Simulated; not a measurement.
NMR crystallography of TiZn2O4: given against relaxed positions

Start: an entry of the Crystallography Open Database (COD).

```cif
data_TiZn2O4
_symmetry_space_group_name_H-M 'P4_322'
_symmetry_Int_Tables_number 95
_cell_length_a 5.9927
_cell_length_b 5.9927
_cell_length_c 8.4266
_cell_angle_alpha 90.000
_cell_angle_beta 90.000
_cell_angle_gamma 90.000
loop_
_atom_site_label
_atom_site_type_symbol
_atom_site_symmetry_multiplicity
_atom_site_Wyckoff_symbol
_atom_site_fract_x
_atom_site_fract_y
_atom_site_fract_z
Ti Ti 4 b 0.5000 0.2361 0.0000
Zn5 Zn 4 a 0.2580 0.0000 0.2500
Zn9 Zn 4 c 0.2545 0.2545 0.6250
O13 O 8 d 0.2648 0.0307 0.0004
O21 O 8 d 0.2551 0.4867 0.0173
```

One atom of each set is listed.

The numbers come from a DFT calculation (PBE, plane waves and PAW, scalar-relativistic, 420 eV cutoff, Γ-centred 4×4×3 k-points, Fermi–Dirac smearing 0.02 eV).

The largest force at the start is 0.81 eV/Å. Relaxing the ions at fixed cell moves them by 0.080 Å at most (atom 5, Zn) and 0.051 Å rms.

```tsv
site	moved (Å)	first shell before	first shell after	V_zz before (10²¹ V/m²)	η before
Ti	0.014	6 O at 1.87–2.10 Å	6 O at 1.91–2.05 Å	1.18	0.37
Zn5	0.080	6 O at 2.06–2.11 Å	6 O at 2.07–2.16 Å	-1.85	0.57
Zn9	0.014	4 O at 1.96–2.01 Å	4 O at 1.97 Å	-1.49	0.70
O13	0.040	1 Ti at 1.87 Å, 3 Zn at 2.01–2.11 Å	1 Ti at 1.91 Å, 3 Zn at 1.97–2.12 Å	3.16	0.56
O21	0.064	2 Zn at 1.96–2.06 Å, 2 Ti at 1.97–2.10 Å	2 Ti at 1.97–2.05 Å, 2 Zn at 1.97–2.16 Å	3.45	0.48
```

(1) What are V_zz and η after the relaxation?

## Answers

(1) 

| site | V_zz after | η after | change of V_zz |
| --- | --- | --- | --- |
| Ti | -0.34 | 0.65 | – |
| Zn5 | -1.47 | 0.36 | +0.38 |
| Zn9 | 0.65 | 0.37 | +2.14 |
| O13 | 3.34 | 0.50 | +0.18 |
| O21 | 3.46 | 0.35 | +0.01 |

The largest change of V_zz along a kept axis is on Zn9, from -1.49 to 0.65. In per cent, |V_zz| changes by -21 on Zn, 0 to +6 on O (all sites that start above 0.5, bar those whose gradient vanishes or changes sign or whose main axis turns by over 40°). Where |V_zz| stays above 0.1 and the axes keep their order, η moves most on Zn9, from 0.70 to 0.37. On Zn5 V_xx and V_yy change places (or their axes turn by over 50°), so the two values of η hide a larger change. V_zz changes sign on Zn9 (axis turned by 15°). On Ti the largest principal value lies along another axis in the second run, so the two V_zz can't be compared directly.

Before: At this cell the PBE pressure is 6 GPa, so with PBE the cell would grow if it were relaxed.
After: At this cell the PBE pressure is 5 GPa, so with PBE the cell would grow if it were relaxed.

Timing: of two timed runs behind this (inputs of 28 atoms), the shorter needed 1.8 min of wall time and the longer 11 min, on one thread of Arm Neoverse V1. Launch command: `dft run input.yaml --threads 1 --pin off --max-ram 3072MiB --backend cpu --events-out ev --progress --plain --runs-dir out`. The hosts were shared, so the times are rough. The program was a development build.
